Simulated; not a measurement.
## Al₃GaN₄: what symmetry allows forces and stress to be

```
Al Ga N
1.0
     5.08616    0.00000   -0.05758
     0.00000    2.99764    0.00000
    -0.06524    0.00000    5.08724
Al Ga N
3 1 4
Direct
  0.49897 0.50000 0.18050
  0.01494 0.50000 0.83391
  0.01187 0.00000 0.33026
  0.48780 0.00000 0.66512
  0.11718 0.00000 0.66583
  0.11837 0.50000 0.17549
  0.61820 0.50000 0.83575
  0.61627 0.00000 0.31314
```

All numbers below come from DFT PBE, scalar-relativistic, plane waves, PAW.

Settings: cutoff 420 eV, Γ-centred mesh 6×8×4 on the computed 8-atom cell, Gaussian smearing of 0.02 eV; no spin polarisation.

This distorted cell has space group Pm, with 2 operations.

Q: Without a calculation: in which directions can each atom feel a force?

A: A force must be left unchanged by every operation that keeps its atom in place, so it lies in the space that those operations leave fixed. Atoms that the group maps onto each other feel forces of one size.
| atom | site symmetry | operations at the site | equivalent to atom | allowed force (Cartesian) |
| --- | --- | --- | --- | --- |
| Al1 | m | 2 | 1 | in the plane normal to (0.00, 1.00, 0.00) |
| Al2 | m | 2 | 2 | in the plane normal to (0.00, 1.00, 0.00) |
| Al3 | m | 2 | 3 | in the plane normal to (0.00, 1.00, 0.00) |
| Ga4 | m | 2 | 4 | in the plane normal to (0.00, 1.00, 0.00) |
| N5 | m | 2 | 5 | in the plane normal to (0.00, 1.00, 0.00) |
| N6 | m | 2 | 6 | in the plane normal to (0.00, 1.00, 0.00) |
| N7 | m | 2 | 7 | in the plane normal to (0.00, 1.00, 0.00) |
| N8 | m | 2 | 8 | in the plane normal to (0.00, 1.00, 0.00) |

That leaves 16 independent force components of 24, tied by 2 conditions that the forces sum to zero, so 14 remain. A relaxation in this cell that keeps the symmetry moves the atoms in these directions alone.

Q: And the stress tensor?

A: It must be invariant under the point group, which leaves 4 independent components: yz, xy vanish.

Q: Do the computed values obey this?

A: Yes. Forces (eV/Å):
```
Al1 -0.795  0.000 -2.348
Al2 -2.391  0.000  0.010
Al3 -2.491  0.000 -0.152
Ga4  1.053  0.000 -0.208
N5  -0.337  0.000  0.622
N6   1.439  0.000 -0.537
N7   1.538  0.000  0.749
N8   1.985  0.000  1.862
```

Stress (GPa, compression positive, xx yy zz yz xz xy): 8.63 47.32 41.15 0.00 4.27 0.00. The program imposes the same operations on density, forces and stress, so this confirms the analysis and is no independent test of the calculation.

Cost: 1 run of about 0.16 core-minutes, on Intel Xeon Platinum 8488C (Sapphire Rapids) (shared hosts).